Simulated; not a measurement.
# LaBr3: the band gap up the ladder of functionals

The task here is to estimate one member of a computed series from the others.

Program: an electronic-structure code. PAW datasets, plane waves. Computed at 0 K without zero-point motion; spin polarisation is off.

## The cell

The cell was relaxed beforehand with r2SCAN.

It is hexagonal, P6_3/m (No. 176); a = 8.077 Å, c = 4.510 Å in the conventional setting, 31.85 Å³ an atom. Around La lie 9 Br at 3.10–3.20 Å; around Br lie 3 La at 3.10–3.20 Å.

The structure in full:

```
CELL_PARAMETERS angstrom
8.07744 0.00000 0.00000
-4.03872 6.99527 0.00000
0.00000 0.00000 4.50999
ATOMIC_POSITIONS crystal
La 0.66667 0.33333 0.75000
La 0.33333 0.66667 0.25000
Br 0.61204 0.69921 0.75000
Br 0.91283 0.61204 0.25000
Br 0.38796 0.30079 0.25000
Br 0.08717 0.38796 0.75000
Br 0.30079 0.91283 0.75000
Br 0.69921 0.08717 0.25000
```

Set-up of the first run:

input.yaml

```yaml
crystal:
  lattice:
    - [8.0774412088, 0.0, 0.0]
    - [-4.0387206044, 6.9952692844, 0.0]
    - [0.0, 0.0, 4.5099889884]
  atoms:
    - { symbol: La, position: [0.6666666667, 0.3333333333, 0.75] }
    - { symbol: La, position: [0.3333333333, 0.6666666667, 0.25] }
    - { symbol: Br, position: [0.6120402261, 0.6992124872, 0.75] }
    - { symbol: Br, position: [0.912827739, 0.6120402261, 0.25] }
    - { symbol: Br, position: [0.3879597739, 0.3007875128, 0.25] }
    - { symbol: Br, position: [0.087172261, 0.3879597739, 0.75] }
    - { symbol: Br, position: [0.3007875128, 0.912827739, 0.75] }
    - { symbol: Br, position: [0.6992124872, 0.087172261, 0.25] }
kpoints:
  mp_grid: { grid: [6, 6, 6] }
  band_path:
    path:
      - [[0.0, 0.0, 0.0], [0.5, 3.786735607978e-17, 0.0], [0.3333333333333, 0.3333333333333, 0.0], [0.0, 0.0, 0.0], [0.0, 0.0, 0.5], [0.5, 3.786735607978e-17, 0.5], [0.3333333333333, 0.3333333333333, 0.5], [0.0, 0.0, 0.5]]
      - [[0.5, 3.786735607978e-17, 0.5], [0.5, 3.786735607978e-17, 0.0]]
      - [[0.3333333333333, 0.3333333333333, 0.5], [0.3333333333333, 0.3333333333333, 0.0]]
    npoints: 10
hamiltonian:
  xc: pbe
scf:
  occupations: { method: fermi_dirac, width: 0.02 }
  n_extra_bands: 6
output:
  forces: true
  stress: true
  eigenvalues: true
```

Run with:

```bash
$ dft run input.yaml --threads 2 --pin off --max-ram 29491MiB --backend cpu --events-out ev --progress --plain --runs-dir out
```

Among the steps run: Band structure with PBE; r2SCAN at the same geometry; Single point with HSE06; Single point with PBE+SOC; PBE0 at the same geometry; Single point with LDA; DDH-PBE0 at the same geometry; LC-ωPBE.

One of the session's tables, all rows but one given; the rest of the session is left out.

| level | gap (eV) |
| --- | --- |
| PBE | 3.00 |
| r2SCAN | 3.54 |
| HSE06 | 4.63 |
| PBE+SOC | ? |
| PBE0 | 5.36 |
| LDA | 2.90 |
| DDH-PBE0 | 5.17 |
| LC-ωPBE | 9.71 |

Estimate the missing values for PBE+SOC.

As computed: gap (eV): 2.78. In the column «gap (eV)» it is the lowest.

Meshes: PBE 6×6×6, r2SCAN 6×6×6, HSE06 3×3×4, PBE+SOC 6×6×6, PBE0 3×3×4, LDA 6×6×6, DDH-PBE0 3×3×4, LC-ωPBE 3×3×4.

The gap runs from 2.78 eV (PBE+SOC) to 9.71 eV (LC-ωPBE). Against HSE06, PBE is short by 1.63 eV, at 65 % of it, and r2SCAN 76 %. PBE0 lies 0.73 eV above HSE06, which differs from it by screening the long-range exchange. The levels disagree on whether the gap is direct.

Caveats from the session: Warnings in the runs' records: stress scf threshold loose, stress exchange threshold loose.

Timing: 8 timed runs behind this (inputs of 8 atoms) took 10 s to 3.9 min of wall time each (median 33 s), on 2 threads of AMD EPYC 7R13 (Zen 3), plus one NVIDIA H100 GPU for 5 of the runs. Of these: LDA single point, 10 s on 2 threads; PBE band structure, 16 s on 2 threads; r2SCAN single point, 21 s on 2 threads; PBE0 single point, 45 s on one NVIDIA H100 GPU, with 2 threads; HSE06 single point, 48 s on one NVIDIA H100 GPU, with 2 threads; LC-wPBE single point, 68 s on one NVIDIA H100 GPU, with 2 threads. This isn't a like-for-like benchmark. The hosts were shared, so the times are rough. The program was a development build.
